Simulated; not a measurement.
# K4BeP2: settings compared

The command:

```bash
dft run input.yaml --threads 1 --pin off --max-ram 2560MiB --backend cpu --events-out ev --progress --plain --runs-dir out
```

Input:

```yaml
crystal:
  lattice:
    - [5.656846, 0.0, 0.0]
    - [-2.828423, 4.898972, 0.0]
    - [0.0, -3.265978, 8.480541]
  atoms:
    - { symbol: P, position: [0.07885, 0.1577, 0.23655] }
    - { symbol: P, position: [0.92115, 0.8423, 0.76345] }
    - { symbol: K, position: [0.37662, 0.75324, 0.12986] }
    - { symbol: K, position: [0.62338, 0.24676, 0.87014] }
    - { symbol: K, position: [0.20862, 0.41724, 0.62586] }
    - { symbol: K, position: [0.79138, 0.58276, 0.37414] }
    - { symbol: Be, position: [0.0, 0.0, 0.0] }
  symmetry: { tolerance: 0.0003 }
kpoints:
  mp_grid: { grid: [4, 4, 4], shift: [0, 0, 0] }
magnetization:
  spin_polarized: false
scf:
  occupations: { method: methfessel_paxton, width: 0.0746 }
hamiltonian:
  pseudopotentials: { kind: paw }
  xc: pbesol
basis:
  ecutwfc: 420
output:
  forces: true
  stress: true
  eigenvalues: true
```

Origin of the cell: a database entry, scaled a little.

Output of this run (shortened):

```
Warning: crystal.lattice misses the space group found at crystal.symmetry.tolerance 3.0e-4 in a digit that the deck types, which is why this is a warning: making the lattice exact moves one o […]
Pseudopotentials: kind: paw
Pseudopotential: P, paw, valence charge 5, recommended cutoff 420 eV (normal), P.paw
Pseudopotential: K, paw, valence charge 9, recommended cutoff 420 eV (normal), K.paw
Pseudopotential: Be, paw, valence charge 2, recommended cutoff 420 eV (normal), Be.paw
Functional definition: PBEsol
  exchange = pbesol_x
  correlation = pbesol_c
Crystal: 7 atoms, lattice volume = 235.019 Å³
Basis set: ecut = 420 eV, 4613 PW (Γ), exchange–correlation on 80×80×128 points (8 copies of the dense FFT grid, shifted against one another)
Bands: 31, of which v1, the nominal top of the filled ones, is band 24 counted from 1 (23 counted from 0)
Symmetry: 12 space group operations
Space group: R-3m (ITA 166), of the structure as read, at distance tolerance 1.9e-3 Å
k-points: 13 of 64
[… 9 lines left out …]
Initial density: superposition of atomic densities (neutral atoms: chi_scale 0, normalization atom), corrected by the library's trained network
Functional: x = pbesol(κ = 0.804, μ = 0.123457), c = pbesol(β = 0.046)
SCF iter   1: F=—  HF=-7637.046274 eV  Δρ=2.50e-3  dr2=3.77e-2
SCF iter   2: F=—  HF=-7637.036034 eV  S|Δr|=    0.00e0  Δρ=1.03e-3  dr2=4.64e-3  defer=12
SCF iter   3: F=—  HF=-7637.035372 eV  S|Δr|=    0.00e0  Δρ=4.63e-4  dr2=8.16e-4  defer=4
SCF iter   4: F=—  HF=-7637.035377 eV  S|Δr|=    0.00e0  Δρ=1.75e-4  dr2=1.26e-4  defer=4
SCF iter   5: F=—  HF=-7637.035440 eV  S|Δr|=    0.00e0  Δρ=4.74e-5  dr2=1.53e-5  defer=4
SCF iter   6: F=—  HF=-7637.035516 eV  S|Δr|=    0.00e0  Δρ=1.56e-5  dr2=1.41e-6  defer=4
SCF iter   7: F=-7637.035518 eV  HF=-7637.035518 eV  S|Δr|=    0.00e0  Δρ=3.97e-6  dr2=6.78e-8
SCF 1 converged in 7 iterations: F = -7637.035518 eV  dr2 = 6.78e-8
SCF converged after 7 iterations
Stability not checked: this state was not tested for a lower state beside it, because cold or Methfessel-Paxton smearing, or corrected tetrahedra, fill the levels in a way that the test cannot read (fill_not_monotonic; […]
Free energy (F): -7637.035518 eV
Harris-Foulkes:  -7637.035518 eV  (|F-HF|=8.97e-8)
Internal energy: -7637.035518 eV  (E = F + TS)
E sigma→0 (E₀):  -7637.035518 eV
Fermi energy:    3.494646 eV
--- Per-component energies (eV) ---
  E_band       = -473.833651
  E_kinetic    = 1169.134004
  E_local      = -2728.242292  (includes V_loc(G=0)·N_el)
  E_nonlocal   = 127.563015
  E_hartree    = 942.226378
  E_xc         = -672.276575
  E_vxc        = -792.586033  (∫ρ·V_xc dr)
  E_paw        = -4212.607877  (= ΣΔE_a)
  E_vpaw       = -134.157926  (= ΣTr[D̂ρ^β])
  E_aug_tail   = -0.000008  (compensation charges beyond the density's cutoff)
  E_ewald      = -2263.365427
  E_core_change = 0.533264  (= ΣΔE_core)
  E_smearing   = 0.000000  (= −TS)
  Σ components = -7637.035518   (vs F -7637.035518, Δ=0.00e0)
--- Forces (eV/Å), atoms counted from 1 ---
  atom   1  P      0.000000    -0.000000    -0.065136
  atom   2  P      0.000000     0.000000     0.065136
  atom   3  K      0.000000     0.000000     0.041071
  atom   4  K      0.000000    -0.000000    -0.041071
  atom   5  K      0.000000    -0.000000    -0.008207
  atom   6  K      0.000000     0.000000     0.008207
  atom   7  Be    -0.000000     0.000000     0.000000
  max |Σ_I F_I| component: 2.78e-17 eV/Å
--- Stress (GPa, compression-positive) ---
       -1.217166      -0.000000      -0.000000
        0.000000      -1.217166       0.000000
       -0.000000       0.000000      -1.171597
  P = ⅓ Tr σ = -1.2020 GPa (-12.020 kbar)
```

The same input was run again with these changes:

1. `basis.ecutwfc` 420 → "36.7 Ry"; `scf.occupations.method` methfessel_paxton → cold; `scf.occupations.width` 0.0746 → 0.001
2. `scf.algorithm` default → density_mixing
3. `scf.occupations.method` methfessel_paxton → cold; `scf.occupations.width` 0.0746 → 0.025; `scf.lower_state_search` default → "off"
4. `hamiltonian.xc` pbesol → rpbe; `scf.lower_state_search` default → "off"

```csv
run,end,SCF iterations,P (GPa),max force component (eV/Å),moment (μB),ΔE(σ→0) (meV/atom)
base,converged,7,-1.20,0.065,–,0
1,converged,7,-1.20,0.065,–,-0.12
2,converged,7,-1.20,0.065,–,0.00
3,converged,7,-1.20,0.065,–,0.00
4,converged,7,0.47,0.037,–,–
```

Energies are compared only where functional, datasets, charge and starting cell are the same.

Run 4: forces of this functional can be a tenth off on datasets made under PBE.

Time of the base run: 4.7 s on 1 thread of Intel(R) Xeon(R) Platinum 8375C CPU @ 2.90GHz (Ice Lake), with other jobs on the host, peak memory 0.51 GiB, from the program's own first density.
